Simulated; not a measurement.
# VP4: the cost of one run

Method: reference: DFT PBE, plane waves, PAW, scalar-relativistic, no spin polarisation.

## Step 1: The starting structure

Symmetry: C2/c, No. 15, monoclinic system. The conventional cell has a = 5.304 Å, b = 11.090 Å, c = 5.929 Å, α = 90.00°, β = 110.87°, γ = 90.00°. P (site symmetry 1) is surrounded by 3 P at 2.23 to 2.26 Å and 1 V at 2.41 Å. V (site symmetry 2) is surrounded by 6 P at 2.38 to 2.46 Å. P (site symmetry 1) has 2 P at 2.21 to 2.26 Å and 2 V at 2.38 to 2.46 Å as nearest neighbours.

Coordinates:

```cif
data_structure
_symmetry_space_group_name_H-M 'P 1'
_symmetry_Int_Tables_number 1
_cell_length_a 5.3035
_cell_length_b 6.1465
_cell_length_c 5.9288
_cell_angle_alpha 81.159
_cell_angle_beta 69.130
_cell_angle_gamma 64.442
_cell_volume 162.92
loop_
_atom_site_label
_atom_site_type_symbol
_atom_site_fract_x
_atom_site_fract_y
_atom_site_fract_z
_atom_site_occupancy
P1 P 0.49914 0.55312 0.81140 1
P2 P 0.94774 0.55312 0.68860 1
P3 P 0.50086 0.44688 0.18860 1
P4 P 0.05226 0.44688 0.31140 1
V1 V 0.06271 0.87458 0.75000 1
V2 V 0.93729 0.12542 0.25000 1
P5 P 0.36728 0.81884 0.32200 1
P6 P 0.81388 0.81884 0.17800 1
P7 P 0.63272 0.18116 0.67800 1
P8 P 0.18612 0.18116 0.82200 1
```

## Step 2: Baseline

File input.yaml:

```yaml
crystal:
  lattice:
    - [5.303524, 0.0, 0.0]
    - [2.651762, -5.545052, 0.0]
    - [2.112122, 0.0, -5.539797]
  atoms:
    - { symbol: P, position: [0.49914, 0.55312, 0.8114] }
    - { symbol: P, position: [0.94774, 0.55312, 0.6886] }
    - { symbol: P, position: [0.50086, 0.44688, 0.1886] }
    - { symbol: P, position: [0.05226, 0.44688, 0.3114] }
    - { symbol: V, position: [0.06271, 0.87458, 0.75] }
    - { symbol: V, position: [0.93729, 0.12542, 0.25] }
    - { symbol: P, position: [0.36728, 0.81884, 0.322] }
    - { symbol: P, position: [0.81388, 0.81884, 0.178] }
    - { symbol: P, position: [0.63272, 0.18116, 0.678] }
    - { symbol: P, position: [0.18612, 0.18116, 0.822] }
  symmetry: { tolerance: 0.0003 }
kpoints:
  mp_grid: { grid: [4, 4, 3], shift: [0, 0, 0] }
magnetization:
  spin_polarized: false
scf:
  occupations: { method: fermi_dirac }
hamiltonian:
  pseudopotentials: { kind: paw }
  xc: pbe
basis:
  ecutwfc: 420
output:
  forces: true
  stress: true
  eigenvalues: true
  write_density: true
  write_potential: true
  elf: true
  volumetric_format: npy
```

Launch:

```console
$ dft run input.yaml --threads 1 --pin off --max-ram 2560MiB --backend cpu --events-out ev --progress --plain --runs-dir out
```

**Question.** How long does this run take on 1 thread of Intel Xeon Platinum 8375C at 2.90GHz (Ice Lake), shared host, and how much memory does it need?

About 7.3 s, with a peak of 0.49 GiB.
